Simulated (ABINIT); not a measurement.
# AlP (F-43m) in ABINIT: further runs, part 3 of 3

ABINIT 10.8.3 (patched build). Earlier steps stand in the parts before.

### 4 Equation of state, PBEsol

File run.abi:

```
# Datasets: one volume each
ndtset 7
getwfk -1
scalecart1 3*0.9795861087
scalecart2 3*0.9864848297
scalecart3 3*0.9932883884
scalecart4 3*1.0000000000
scalecart5 3*1.0066227096
scalecart6 3*1.0131594038
scalecart7 3*1.0196128224

# Pseudopotentials
pp_dirpath "./"
pseudos "P.GGA_PBE-JTH.xml, Al.GGA_PBE-JTH.xml"

# Structure
acell 3.8544390642 3.8544390642 3.8544390642 Angstrom
rprim
     0.0000000000     0.7071067812     0.7071067812
     0.7071067812     0.0000000000     0.7071067812
     0.7071067812     0.7071067812     0.0000000000
ntypat 2
znucl 15 13
natom 2
typat 1 2
xred
     0.7500000000     0.7500000000     0.7500000000
     0.0000000000     0.0000000000     0.0000000000

# Plane-wave basis
ecut 20.0
pawecutdg 40.0
pawxcdev 0

# k points
kptopt 1
ngkpt 8 8 8
nshiftk 1
shiftk 0.0 0.0 0.0

# Exchange and correlation
ixc -116133

# Bands and occupations
nband 8
occopt 3
tsmear 0.05 eV

# SCF cycle
nstep 100
tolvrs 1.0e-9

# Output
iomode 3
prtwf 1
prtden 0
prteig 0
prtebands 0
```

Potentials or basis: JTH PAW PBE v2.0.

The run is started by

```sh
$ abinit run.abi > log 2>&1
```

run.abo:

```text
.Version 10.8.3 of ABINIT
 DATASET    1 : space group F-4 3 m (#216); Bravais cF (face-center cubic)
================================================================================
 Values of the parameters that define the memory need for DATASET  1.
     intxc =       0    ionmov =       0      iscf =      17    lmnmax =       8
     lnmax =       4     mgfft =      30  mpssoang =       2    mqgrid =    3001
     natom =       2  nloc_mem =       2    nspden =       1   nspinor =       1
    nsppol =       1      nsym =      24    n1xccc =       1    ntypat =       2
    occopt =       3   xclevel =       2
       mpw =        1121          nfft =       27000          nkpt =          29
 PAW method is used; the additional fine FFT grid is defined by:
   mgfftf=        45    nfftf =     91125
================================================================================
================================================================================
[... 71 lines left out ...]
 DATASET    7 : space group F-4 3 m (#216); Bravais cF (face-center cubic)
================================================================================
 Values of the parameters that define the memory need for DATASET  7.
     intxc =       0    ionmov =       0      iscf =      17    lmnmax =       8
     lnmax =       4     mgfft =      30  mpssoang =       2    mqgrid =    3001
     natom =       2  nloc_mem =       2    nspden =       1   nspinor =       1
    nsppol =       1      nsym =      24    n1xccc =       1    ntypat =       2
    occopt =       3   xclevel =       2
       mpw =        1254          nfft =       27000          nkpt =          29
 PAW method is used; the additional fine FFT grid is defined by:
   mgfftf=        45    nfftf =     91125
================================================================================
================================================================================

--------------------------------------------------------------------------------
------------- Echo of variables that govern the present computation ------------
--------------------------------------------------------------------------------
 -outvars: echo values of preprocessed input variables --------
            acell      7.2838342003E+00  7.2838342003E+00  7.2838342003E+00 Bohr
              amu      3.09737620E+01  2.69815390E+01
             ecut      2.00000000E+01 Hartree
           getwfk          -1
              ixc     -116133
           jdtset        1    2    3    4    5    6    7
         kptrlatt        8    0    0      0    8    0      0    0    8
          kptrlen1     5.70811424E+01
          kptrlen2     5.74831355E+01
          kptrlen3     5.78795835E+01
          kptrlen4     5.82706736E+01
          kptrlen5     5.86565834E+01
          kptrlen6     5.90374809E+01
          kptrlen7     5.94135260E+01
            natom           2
            nband           8
           ndtset           7
            ngfft          30      30      30
          ngfftdg          45      45      45
             nkpt          29
            nstep         100
             nsym          24
           ntypat           2
           occopt           3
        pawecutdg      4.00000000E+01 Hartree
         pawxcdev           0
           prtden           0
        prtebands           0
           prteig           0
            rprim1     0.0000000000E+00  6.9267198023E-01  6.9267198023E-01
                       6.9267198023E-01  0.0000000000E+00  6.9267198023E-01
                       6.9267198023E-01  6.9267198023E-01  0.0000000000E+00
            rprim2     0.0000000000E+00  6.9755011263E-01  6.9755011263E-01
[... 35 lines left out ...]
                       0.0000000000E+00  0.0000000000E+00  0.0000000000E+00
            xcart1     7.5679617888E+00  7.5679617888E+00  7.5679617888E+00
                       0.0000000000E+00  0.0000000000E+00  0.0000000000E+00
            xcart2     7.6212590503E+00  7.6212590503E+00  7.6212590503E+00
                       0.0000000000E+00  0.0000000000E+00  0.0000000000E+00
            xcart3     7.6738211189E+00  7.6738211189E+00  7.6738211189E+00
                       0.0000000000E+00  0.0000000000E+00  0.0000000000E+00
            xcart4     7.7256728343E+00  7.7256728343E+00  7.7256728343E+00
                       0.0000000000E+00  0.0000000000E+00  0.0000000000E+00
            xcart5     7.7768377219E+00  7.7768377219E+00  7.7768377219E+00
                       0.0000000000E+00  0.0000000000E+00  0.0000000000E+00
            xcart6     7.8273380827E+00  7.8273380827E+00  7.8273380827E+00
                       0.0000000000E+00  0.0000000000E+00  0.0000000000E+00
            xcart7     7.8771950835E+00  7.8771950835E+00  7.8771950835E+00
                       0.0000000000E+00  0.0000000000E+00  0.0000000000E+00
             xred      7.5000000000E-01  7.5000000000E-01  7.5000000000E-01
                       0.0000000000E+00  0.0000000000E+00  0.0000000000E+00
            znucl       15.00000   13.00000

================================================================================

 chkinp: Checking input parameters for consistency, jdtset=   1.

 chkinp: Checking input parameters for consistency, jdtset=   2.
[... 36 lines left out ...]
 getcut: wavevector=  0.0000  0.0000  0.0000  ngfft=  45  45  45
         ecut(hartree)=     40.000   => boxcut(ratio)=   2.16598

--- Pseudopotential description ------------------------------------------------
- pspini: atom type   1  psp file is ./P.GGA_PBE-JTH.xml
 Pseudopotential format is: paw10
 basis_size (lnmax)=  4 (lmn_size=  8), orbitals=   0   0   1   1
 Spheres core radius: rc_sph= 1.60765221
 Shapefunction is SIN type: shapef(r)=[sin(pi*r/rshp)/(pi*r/rshp)]**2
 Radius for shape functions =  1.60765221
 Compensation charge density is not taken into account in XC energy/potential

- pspini: atom type   2  psp file is ./Al.GGA_PBE-JTH.xml
 Pseudopotential format is: paw10
 basis_size (lnmax)=  4 (lmn_size=  8), orbitals=   0   0   1   1
 Spheres core radius: rc_sph= 1.90363307
 Shapefunction is SIN type: shapef(r)=[sin(pi*r/rshp)/(pi*r/rshp)]**2
 Radius for shape functions =  1.60786206
 Compensation charge density is not taken into account in XC energy/potential

  -2.56633171E+01                                ecore*ucvol(ha*bohr**3)
--------------------------------------------------------------------------------

================================================================================

--- !BeginCycle
iteration_state: {dtset: 1, }
solver: {iscf: 17, nstep: 100, nline: 4, wfoptalg: 10, }
tolerances: {tolvrs: 1.00E-09, }
...
[... 1189 lines left out ...]
-Cartesian components of stress tensor (GPa)         [Pressure= -3.5838E+00 GPa]
- sigma(1 1)=  3.58378456E+00  sigma(3 2)=  0.00000000E+00
- sigma(2 2)=  3.58378456E+00  sigma(3 1)=  0.00000000E+00
- sigma(3 3)=  3.58378456E+00  sigma(2 1)=  0.00000000E+00

== END DATASET(S) ==============================================================
================================================================================

 -outvars: echo values of variables after computation  --------
            acell      7.2838342003E+00  7.2838342003E+00  7.2838342003E+00 Bohr
           etotal1    -8.8005181081E+00
           etotal2    -8.8017149428E+00
           etotal3    -8.8024935983E+00
           etotal4    -8.8028944429E+00
           etotal5    -8.8029532546E+00
           etotal6    -8.8027026264E+00
           etotal7    -8.8021733411E+00
            fcart1    -1.6677904614E-30 -1.6677904614E-30  5.0033713842E-30
                       1.6677904614E-30  1.6677904614E-30 -5.0033713842E-30
            fcart2    -3.3122544189E-30 -3.3122544189E-30  9.9367632568E-30
                       3.3122544189E-30  3.3122544189E-30 -9.9367632568E-30
            fcart3     8.2239175816E-31  8.2239175816E-31 -2.4671752745E-30
                      -8.2239175816E-31 -8.2239175816E-31  2.4671752745E-30
            fcart4    -8.1687218410E-31 -8.1687218410E-31  2.4506165523E-30
                       8.1687218410E-31  8.1687218410E-31 -2.4506165523E-30
            fcart5     8.1149786937E-31 -8.1149786937E-31  8.1149786937E-31
                      -8.1149786937E-31  8.1149786937E-31 -8.1149786937E-31
[... 38 lines left out ...]
                       0.0000000000E+00  0.0000000000E+00  0.0000000000E+00
           xangst1     4.0047929089E+00  4.0047929089E+00  4.0047929089E+00
                       0.0000000000E+00  0.0000000000E+00  0.0000000000E+00
           xangst2     4.0329966050E+00  4.0329966050E+00  4.0329966050E+00
                       0.0000000000E+00  0.0000000000E+00  0.0000000000E+00
           xangst3     4.0608112539E+00  4.0608112539E+00  4.0608112539E+00
                       0.0000000000E+00  0.0000000000E+00  0.0000000000E+00
           xangst4     4.0882500000E+00  4.0882500000E+00  4.0882500000E+00
                       0.0000000000E+00  0.0000000000E+00  0.0000000000E+00
           xangst5     4.1153252925E+00  4.1153252925E+00  4.1153252925E+00
                       0.0000000000E+00  0.0000000000E+00  0.0000000000E+00
           xangst6     4.1420489326E+00  4.1420489326E+00  4.1420489326E+00
                       0.0000000000E+00  0.0000000000E+00  0.0000000000E+00
           xangst7     4.1684321212E+00  4.1684321212E+00  4.1684321212E+00
                       0.0000000000E+00  0.0000000000E+00  0.0000000000E+00
             xred      7.5000000000E-01  7.5000000000E-01  7.5000000000E-01
                       0.0000000000E+00  0.0000000000E+00  0.0000000000E+00
 Calculation completed.
```

What came out:

| Property | Result |
| --- | --- |
| Equilibrium volume | 20.52 Å³/atom |
| Bulk modulus | 87 GPa |
| Pressure derivative of the bulk modulus | 4.1 |

Energy against volume, from the lowest point:
```
volume (Å³/atom)  energy (meV/atom)
          19.031              33.13
          19.436              16.85
          19.841               6.25
          20.246               0.80
          20.651               0.00
          21.056               3.41
          21.461              10.61
```

Caveat: pressures at fixed basis lie under the slope of the energies; the PAW data sets were made with another functional, which shifts forces and pressure a little. Zero-point motion and thermal expansion aren't in these numbers.

### 5 Overview

```tsv
task	level	potentials or basis	cutoff (eV)	fine-grid cutoff	V0 of scaled cells (Å³/atom)	B0 (GPa)
band structure	TB-mBJ	JTH PAW LDA v2.0	653	1251.72 eV	-	-
equation of state	LDA	JTH PAW LDA v2.0	544	1088.46 eV	20.04	90
equation of state	PBEsol	JTH PAW PBE v2.0	544	1088.46 eV	20.52	87
```

Alike in all rows: no spin polarisation; cell as given; k mesh 8 × 8 × 8; smearing fermi-dirac 0.05 eV.

Caveats: the PAW data sets were made with another functional, which shifts forces and pressure a little (some runs); pressures at fixed basis lie under the slope of the energies (some runs); the constant c of TB-mBJ comes from the pseudo density here, which moves gaps by up to 0.3 eV between sets of potentials (some runs).

Absolute energies hang on the potentials; compare differences alone.

### 6 How close it comes

Step 2. Measured gap of AlP: 2.505 eV (indirect; 4.2 K; a printed reference work, data compilation). This calculation gives 2.38 eV (-0.13 eV). The value is that of TB-mBJ, without temperature or zero-point motion.
